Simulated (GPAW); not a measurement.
Crystal: BeS.

```
CELL_PARAMETERS angstrom
0.00000 2.42500 2.42500
2.42500 0.00000 2.42500
2.42500 2.42500 0.00000
ATOMIC_POSITIONS crystal
S 0.75000 0.75000 0.75000
Be 0.00000 0.00000 0.00000
```

| Property | Result |
| --- | --- |
| Program | GPAW 26.7.0 |
| Task | relaxation of cell and atoms |
| Functional | BLYP |
| Potentials or basis | PAW data sets generated in the run's folder for this functional |
| Cutoff | 800 eV |
| Basis | pw |
| k mesh | 9 × 9 × 9 |
| Occupations | fermi-dirac, width 0.05 eV |
| Spin | no spin polarisation |

At the start: pressure 4.6 GPa; volume 14.26 Å³/atom.

Task: How do energy, volume and symmetry change on relaxing?

Result: Over 3 steps the energy falls by 9.8 meV/atom and the volume is 14.94 Å³/atom (+4.7 %); space group F-43m (No. 216, to 0.05 Å).

Step by step:
```tsv
step	energy change (eV)	largest force (eV/Å)	pressure (GPa)	volume (Å³)
1	0.0000	0.0000	4.59	28.52
2	-0.0066	0.0000	3.69	28.77
3	-0.0197	0.0000	0.14	29.87
```

Final structure:
```cif
data_structure
_symmetry_space_group_name_H-M 'P 1'
_symmetry_Int_Tables_number 1
_cell_length_a 3.4827
_cell_length_b 3.4827
_cell_length_c 3.4827
_cell_angle_alpha 60.000
_cell_angle_beta 60.000
_cell_angle_gamma 60.000
_cell_volume 29.87
loop_
_atom_site_label
_atom_site_type_symbol
_atom_site_fract_x
_atom_site_fract_y
_atom_site_fract_z
_atom_site_occupancy
S1 S 0.75000 0.75000 0.75000 1
Be1 Be 0.00000 0.00000 0.00000 1
```

Caveat: the real-space grid changes only in steps as the cell moves.

Run time: the BLYP cell relaxation behind this (2 atoms in its input) needed 36 s on one thread of Arm Neoverse V1. The host was shared with other jobs, which can slow a run.
